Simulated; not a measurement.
A 4-atom cell of NaLuO2 (R-3m) from a materials database was relaxed with 5 functionals in a PAW code, cell and atoms free, the symmetry of the start kept (meshes: PBE 8×8×8, r2SCAN 8×8×8, PBEsol 8×8×8, LDA 8×8×8, HSE06 6×6×6). No spin polarisation and no zero-point or thermal motion.

The PBEsol result:
```cif
data_structure
_symmetry_space_group_name_H-M 'P 1'
_symmetry_Int_Tables_number 1
_cell_length_a 5.8141
_cell_length_b 5.8141
_cell_length_c 5.8141
_cell_angle_alpha 33.036
_cell_angle_beta 33.036
_cell_angle_gamma 33.036
_cell_volume 51.98
loop_
_atom_site_label
_atom_site_type_symbol
_atom_site_fract_x
_atom_site_fract_y
_atom_site_fract_z
_atom_site_occupancy
Na1 Na 0.00000 0.00000 0.00000 1
Lu1 Lu 0.50000 0.50000 0.50000 1
O1 O 0.23671 0.23671 0.23671 1
O2 O 0.76329 0.76329 0.76329 1
```

It is trigonal, R-3m (No. 166); conventional cell a = 3.306 Å, c = 16.476 Å, 13.00 Å³ an atom. Na has 6 O at 2.49 Å; Lu has 6 O at 2.23 Å; O has 3 Lu at 2.23 Å and 3 Na at 2.49 Å.

Question: What lattice does HSE06 give?

Answer: a = 3.330 Å, c = 16.525 Å; the volume differs by +1.7 % from PBEsol's. Around Na lie 6 O at 2.50 Å; around Lu lie 6 O at 2.24 Å; around O lie 3 Lu at 2.24 Å and 3 Na at 2.50 Å.

Question: What lattice does r2SCAN give?

Answer: a = 3.317 Å, c = 16.439 Å; the volume differs by +0.4 % from PBEsol's. Na has 6 O at 2.48 Å; Lu has 6 O at 2.24 Å; O has 3 Lu at 2.24 Å and 3 Na at 2.48 Å.

Question: Held at the r2SCAN cell, what mean stress do LDA and PBE find, and does its sign point to their own minimum?

Answer: Yes. LDA -5.77 GPa, and its relaxed volume is -4.8 % from r2SCAN's; PBE +3.76 GPa, and its relaxed volume is +3.5 % from r2SCAN's. Compression counts positive, so a positive stress asks for a larger cell.

Wall-clock times with 4 atoms in the input: LDA single point, 6.7 s; PBE band structure, 7.6 s; LDA relaxation, 23 s; PBEsol relaxation, 23 s; PBE relaxation, 26 s; r2SCAN relaxation, 34 s; HSE06 relaxation, 7.5 min. They ran on 2 threads of Arm Neoverse V1. Launch command: `dft run input.yaml --threads 2 --pin off --max-ram 2211MiB --backend cpu --events-out ev --progress --plain --runs-dir out`. The times give a sense of scale, and aren't a controlled comparison. The hosts were shared with other jobs. The program was a development build.
